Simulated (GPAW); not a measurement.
Runs of GPAW 26.7.0 on MgSe. It takes space group Fm-3m (No. 225, cubic). The conventional cell has a = 5.451 Å, b = 5.451 Å, c = 5.451 Å, α = 90.00°, β = 90.00°, γ = 90.00°. Se (site symmetry m-3m) is surrounded by 6 Mg at 2.73 Å. Around Mg (site symmetry m-3m) lie 6 Se at 2.73 Å. 

```tsv
level	gap on the mesh (eV)	pressure (GPa)	relaxed volume (Å³/atom)
PBEsol+D3(BJ)	1.84	0.1	(b)
PBEsol+D3	1.81	0.0	19.83
PBEsol	(a)	0.0	-
PBEsol+D4	1.81	0.0	19.84
PBEsol+D3(BJ)+ATM	1.83	0.1	19.53
```

Alike in all rows: task relaxation of cell and atoms; potentials or basis PAW data sets generated in the run's folder for this functional, pw; no spin polarisation; cell relaxed; k mesh 8 × 8 × 8; cutoff (eV) 800; smearing fermi-dirac 0.05 eV.

Question: Fill in the values left out.

Answer: (a) 1.78; (b) 19.41.

Caveats: the real-space grid changes only in steps as the cell moves; the relaxation stopped at its first step, so nothing moved (some runs).

A k mesh can miss the band edges, and the runs leave out spin-orbit coupling on Se.

Run times: 5 timed runs behind this (inputs of 2 atoms) needed 15 to 51 s of wall time each (median 31 s), on one thread of Intel Xeon 6975P-C (Granite Rapids). The hosts were shared, so the times are rough.
